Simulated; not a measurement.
# Run, AgSbTe2

The input, for the program (plane waves, PAW):

```yaml
crystal:
  lattice:
    - [4.324305, 0.0, 0.0]
    - [-2.162153, 3.744962, 0.0]
    - [-2.162153, 1.248321, 7.061678]
  atoms:
    - { symbol: Te, position: [0.24998, 0.75002, 0.74994] }
    - { symbol: Te, position: [0.75002, 0.24998, 0.25006] }
    - { symbol: Ag, position: [0.5, 0.5, 0.5] }
    - { symbol: Sb, position: [0.0, 0.0, 0.0] }
  symmetry: { tolerance: 0.0003 }
kpoints:
  mp_grid: { grid: [9, 9, 9], shift: [0, 0, 0] }
  band_path:
    path:
      - [0.0, 0.0, 0.0]
      - [0.0, 0.0, 0.5]
      - [0.62500134, -0.31250067, 0.18749933]
      - [0.68749933, -0.37499866, -0.18749933]
      - [0.5, 0.0, 0.0]
      - [0.0, 0.0, 0.0]
      - [0.68749933, -0.34374966, -0.34374966]
      - [0.65625034, -0.34374966, 0.0]
      - [0.5, -0.5, 0.0]
      - [0.0, 0.0, 0.0]
    npoints: 6
magnetization:
  spin_polarized: false
scf:
  occupations: { method: gaussian, width: 0.0873 }
  lower_state_search: "off"
  max_iter: 200
hamiltonian:
  pseudopotentials: { kind: paw }
  xc: pbe
basis:
  ecutwfc: 420
  fft_grid_basis: typed
output:
  forces: true
  stress: true
  eigenvalues: true
  bader: true
  populations: true
  elf: true
  write_potential: true
  volumetric_format: npy
  dos:
    e_range: [-12, 8]
    de: 0.05
    projected: { site_lists: { Ag: [Ag], Sb: [Sb], Te: [Te] } }
checkpoint:
  read: saved_state
```

The run starts from an earlier solution of this cell. 

Parts of the output:

```
Warning: crystal.lattice misses the space group found at crystal.symmetry.tolerance 3.0e-4 in a digit that the deck types, which is why this is a warning: making the lattice exact moves one of its numbers by a whole unit of that number's last typed decimal, or more. The operation that it misses by the most changes a squared length by the fraction 1.99e-6.
Pseudopotentials: kind: paw
Pseudopotential: Te, paw, valence charge 16, recommended cutoff 420 eV (normal), Te.paw
Pseudopotential: Ag, paw, valence charge 19, recommended cutoff 420 eV (normal), Ag.paw
Pseudopotential: Sb, paw, valence charge 15, recommended cutoff 420 eV (normal), Sb.paw
Functional definition: PBE
  exchange = pbe_x(kappa = kappa, mu = beta*pi^2/3)
  correlation = pbe_c(beta = beta)
Crystal: 4 atoms, lattice volume = 114.359 Å³
Basis set: ecut = 420 eV, 2243 PW (Γ), exchange–correlation on 60×60×108 points (8 copies of the dense FFT grid, shifted against one another)
Bands: 40, of which v1, the nominal top of the filled ones, is band 33 counted from 1 (32 counted from 0)
Symmetry: 12 space group operations
Space group: R-3m (ITA 166), of the structure as read, at distance tolerance 1.5e-3 Å
k-points: 85 of 729
Initial density: read from a saved state, or passed on in memory by an earlier SCF of this step, an earlier step, the calling program or the single point that the run made first
Functional: x = pbe(κ = 0.804, μ = 0.2195), c = pbe(β = 0.0667)
SCF iter   1: F=—  Δρ=3.56e-4  dr2=1.39e-4
SCF iter   2: F=—  Δρ=8.13e-5  dr2=8.53e-6
SCF iter   3: F=—  Δρ=3.83e-5  dr2=3.14e-6
SCF iter   4: F=—  Δρ=1.14e-5  dr2=2.09e-7
SCF iter   5: F=-28035.2598 eV  Δρ=3.50e-6  dr2=1.54e-8
Free energy (F): -28035.2598 eV
Harris-Foulkes:  -28035.2598 eV  (|F-HF|=9.26e-9)
Internal energy: -28035.2561 eV  (E = F + TS)
E sigma→0 (E₀):  -28035.2579 eV
Entropy (-TS):   -0.0036 eV (-0.908 meV/atom)
Fermi energy:    10.4163 eV
--- Per-component energies (eV) ---
  E_band       = -995.9189
  E_kinetic    = 1094.5737
  E_local      = -6857.7085  (includes V_loc(G=0)·N_el)
  E_nonlocal   = -177.4056
  E_hartree    = 3574.3969
  E_xc         = -570.8626
  E_vxc        = -537.9267  (∫ρ·V_xc dr)
  E_paw        = -17802.4926  (= ΣΔE_a)
  E_vpaw       = -1666.2472  (= ΣTr[D̂ρ^β])
  E_aug_tail   =  0.0000  (compensation charges beyond the density's cutoff)
  E_ewald      = -7295.7574
  E_smearing   = -0.0036  (= −TS)
--- Forces (eV/Å), atoms counted from 1 ---
  atom   1  Te     0.0000     0.0000    -0.4952
  atom   2  Te     0.0000     0.0000     0.4952
  atom   3  Ag     0.0000     0.0000     0.0000
  atom   4  Sb     0.0000     0.0000     0.0000
--- Stress (GPa, compression-positive) ---
        1.0012       0.0000       0.0000
        0.0000       1.0012       0.0000
        0.0000       0.0000       0.6315
  P = ⅓ Tr σ = 0.8779 GPa (8.779 kbar)
--- Bader charges: 4 sites ---
  site symbol  charge [e]  shift [e]
     0     Te     -0.3487     0.0000
     1     Te     -0.3487     0.0000
     2     Ag      0.1415     0.0000
     3     Sb      0.5559     0.0000
```

Total energies depend on the potentials used, so only differences within one code and one set of settings carry meaning.

Origin: a database entry at a rescaled volume.

The run behind this (4 atoms in its input) took 51 s of wall time on one thread (processor not recorded). The program was a development build.
